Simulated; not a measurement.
How MgCu₂ stores the work of compression

Computed with an electronic-structure code, DFT PBEsol, scalar-relativistic, plane waves, PAW. Settings: 420 eV cutoff, 10×10×10 k-mesh, Gaussian smearing of 0.10 eV, no spin polarisation.

Reference structure (relaxed):

```xyz
6
Lattice="0.0000 3.4677 3.4677 3.4677 0.0000 3.4677 3.4677 3.4677 0.0000" Properties=species:S:1:pos:R:3 pbc="T T T"
Mg    0.0000    0.0000    0.0000
Mg    1.7338    1.7338    1.7338
Cu    4.3346    4.3346    4.3346
Cu    4.3346    2.6007    2.6007
Cu    2.6007    2.6007    4.3346
Cu    2.6007    4.3346    2.6007
```

Cell and atoms were relaxed at each target pressure within the start's symmetry (Fd-3m), at zero temperature; other phases can be more stable under pressure. H = E + PV with P the target; E is the free energy at the smearing used, whose derivative the pressure is, per atom and counted from zero pressure.

```
P (GPa) V (Å³/atom) E − E0 (meV) H − H0 (meV)
      0       13.899           0.0           0.0
      1       13.765           0.4          86.4
      4       13.418           5.9         340.9
     12       12.676          42.1         991.5
     25       11.807         140.3        1982.6
     50       10.708         390.8        3732.6
     90        9.627         852.4        6260.1
```

Problem. Thermodynamics gives dH/dP = V along a relaxed path. Integrate V over P by the trapezoid rule and compare with the computed enthalpies.

Solution. With 1 eV/Å³ = 160.22 GPa, each step adds the mean volume times ΔP / 160.22:
| P (GPa) | ∫V dP (meV) | H − H0 (meV) | difference (meV) |
| --- | --- | --- | --- |
| 1 | 86.3 | 86.4 | 0.0 |
| 4 | 340.8 | 340.9 | 0.0 |
| 12 | 992.3 | 991.5 | 0.8 |
| 25 | 1985.5 | 1982.6 | 2.9 |
| 50 | 3742.1 | 3732.6 | 9.6 |
| 90 | 6280.5 | 6260.1 | 20.5 |

V(P) curves upward, so the trapezoid rule runs high; integrating a smooth curve through the same points (P as a polynomial of degree 4 in ln V) puts that excess at about 21.0 meV at 90 GPa, against the 20.5 meV found.

Problem. At 90 GPa, how much of the enthalpy change is stored energy and how much is the PV term?

Solution. E rises by 852 meV/atom and PV is 90 × 9.627 / 160.22 = 5408 meV/atom, so PV makes 86 % of ΔH. So between rival structures at high pressure a small difference in volume can outweigh the difference in energy: 1 % of this volume is worth 54.1 meV/atom at this pressure.

Problem. What bulk modulus do the lowest pressures give?

Solution. From the pressures that the runs reached, -1.01 GPa (14.038 Å³) and 1.05 GPa (13.765 Å³), B = −ΔP/Δln V = 2.06 / 0.0196 = 105 GPa, a mean over that range.

Run times: 8 of the runs behind this (inputs of 6 atoms) needed 31 to 55 s of wall time each (median 44 s), on one thread of AMD EPYC 7R43 (Zen 3) or Arm Neoverse V2. For example: PBEsol cell relaxation, 46 s. Launch command: `dft run input.yaml --threads 1 --pin off --max-ram 2560MiB --backend cpu --events-out ev --progress --plain --runs-dir out`. The hosts were shared with other jobs. The program was a development build.
